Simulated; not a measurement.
Bi: the change of energy less free atoms and pressure with volume scale

Results calculated with an electronic-structure code, not measured. Periodic Kohn-Sham DFT of a crystal at fixed atoms, scaled to volume_scale times the given cell; pressure positive in compression, energy less spherical unpolarised free atoms, largest_vzz the field gradient of largest size among the nuclei.

The cell before it is scaled or strained (space group C2/m, No. 12):
```
Bi
1.0
      3.3363    -3.0554     0.0000
      3.3363     3.0554     0.0000
     -1.1510     0.0000     3.0929
Bi
2
Direct
  0.25180 0.25180 0.14900
  0.74820 0.74820 0.85100
```

Settings of every row: method all-electron LAPW; functional PBE; relativity scalar; k mesh 8x8x12; filling fermi-dirac; smearing width 0.05 eV; basis error target 1 meV/atom; nucleus gaussian.

Atom start moment: 0 on all atoms.

Limits: no spin-orbit coupling on heavy atoms.

| row | volume scale | V (Å³/atom) | energy less free atoms (eV/atom) | pressure (GPa) |
| --- | --- | --- | --- | --- |
| 1 | 0.96 | 30.267 | -3.7455 | 7.139 |
| 2 | 0.98 | 30.898 | -3.7704 | 5.578 |
| 3 | 1 | 31.528 | -3.7896 | 4.173 |
| 4 | 1.02 | 32.159 | ? | ? |
| 5 | 1.04 | 32.789 | -3.8126 | 1.771 |

Question: what energy less free atoms and pressure should row 4 give?

Worked fit of energy less free atoms. Take u = (V_r/V)^(2/3) − 1 with V_r = 31.213 Å³ an atom, which is twice the finite (Eulerian) strain; such expansions in the strain, on which the Birch-Murnaghan equation of state is built, carry the rest volume and the bulk modulus. The shown rows have u = 0.02073, 0.00679, -0.00667, -0.03231. Least squares give energy less free atoms = −3.7807 + 1.4206 × u + 13.401 × u² eV/atom; a straight line predicts inner rows, each left out in turn, worse (root mean square 0.0059 against 6.5e-05 eV/atom). All shown rows lie on it to the printed digit. The withheld row has u = -0.01971, so the fit gives −3.7807 + 1.4206 × (-0.01971) + 13.401 × (-0.01971)² = -3.8035 eV/atom.

The calculation gave -3.8034 eV/atom. The fit lies 0.0001 eV/atom (0.15 % of the column's range) below it, one unit of the last digit.

Worked fit of pressure. Take u = (V_r/V)^(2/3) − 1 with V_r = 31.213 Å³ an atom, which is twice the finite (Eulerian) strain; such expansions in the strain, on which the Birch-Murnaghan equation of state is built, carry the rest volume and the bulk modulus. The shown rows have u = 0.02073, 0.00679, -0.00667, -0.03231. Least squares give pressure = 4.8568 + 104.387 × u + 274.9 × u² GPa; a straight line predicts inner rows, each left out in turn, worse (root mean square 0.12 against 0.00057 GPa). All shown rows lie on it to the printed digit. The withheld row has u = -0.01971, so the fit gives 4.8568 + 104.387 × (-0.01971) + 274.9 × (-0.01971)² = 2.906 GPa.

The calculation gave 2.909 GPa. The fit lies 0.003 GPa (0.056 % of the column's range) below it; its largest miss of a shown row is 0.000 GPa.

Time and hardware: 5 timed runs behind this (inputs of 2 atoms) needed 67 to 86 s of wall time each (median 68 s), on one thread (processor not recorded). The program was a development build.
